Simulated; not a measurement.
**LiPt: frozen-core PAW against all-electron methods**

```
CELL_PARAMETERS angstrom
2.69113 0.00000 0.00000
-1.34557 2.33059 0.00000
0.00000 0.00000 4.16888
ATOMIC_POSITIONS crystal
Li 0.00000 0.00000 0.50000
Pt 0.66667 0.33333 0.00000
```

Atom numbers follow the list: Li1, Pt2.

The cell is COD entry 1523302, as deposited and not checked against the literature; nothing was relaxed. The listed cell was then made from it by scaling, straining or moving an atom.

Spin polarisation is left out, and whether a magnetic state lies lower isn't shown here.

Spin–orbit coupling is left out, though it moves levels of the heavy atoms by tenths of an eV or more.

Methods: DFT, PBEsol, PAW with the program's default frozen-core files, scalar-relativistic; DFT, PBEsol, all-electron PAW with datasets made for the crystal, scalar-relativistic; DFT, PBEsol, all-electron LAPW, scalar-relativistic.

For PAW: a Γ-centred 17×17×10 k mesh, Fermi–Dirac smearing of 0.03 eV, cutoff 420 eV, no spin polarisation; the PAW files were made with PBE, and the program remakes their frozen cores for this functional. The crystal-made all-electron datasets (AE datasets) take a cutoff of 280 eV at this cell. LAPW targets a basis error of 0.5 meV/atom. The runs share mesh, smearing and spin set-up. Plane-wave (PAW) pressures include the program's estimate of the Pulay term.

Stress and pressure are positive in compression.

The change that made this cell: volume scaled by 0.96.

Spin–orbit coupling is left out, which moves gradients at and beside heavy atoms by some per cent and at worst by a factor of two.

In a metal, gradients converge slowly with the k mesh: the values move by tens of per cent from one mesh to another, at times in sign, so only the comparison on one mesh counts.

```json
{"quantity": "pressure (GPa)", "PAW": "4.24", "AE datasets": "4.21", "LAPW": "4.21"}
{"quantity": "stress xx (GPa)", "PAW": "4.86", "AE datasets": "4.82", "LAPW": "4.82"}
{"quantity": "stress zz (GPa)", "PAW": "3.00", "AE datasets": "2.99", "LAPW": "2.99"}
{"quantity": "field gradient Vzz at Pt2 (10²¹ V/m²)", "PAW": "23.69", "AE datasets": "24.48", "LAPW": "–"}
```

PAW's pressure differs from the LAPW value by +0.03 GPa.

Run times: 3 timed runs behind this (inputs of 2 atoms) needed 7.5 to 88 s of wall time each, on one thread of Arm Neoverse V2. Launch command: `dft run input.yaml --threads 1 --pin off --max-ram 3072MiB --backend cpu --events-out ev --progress --plain --runs-dir out`. The hosts were shared, so the times are rough. The program was a development build.
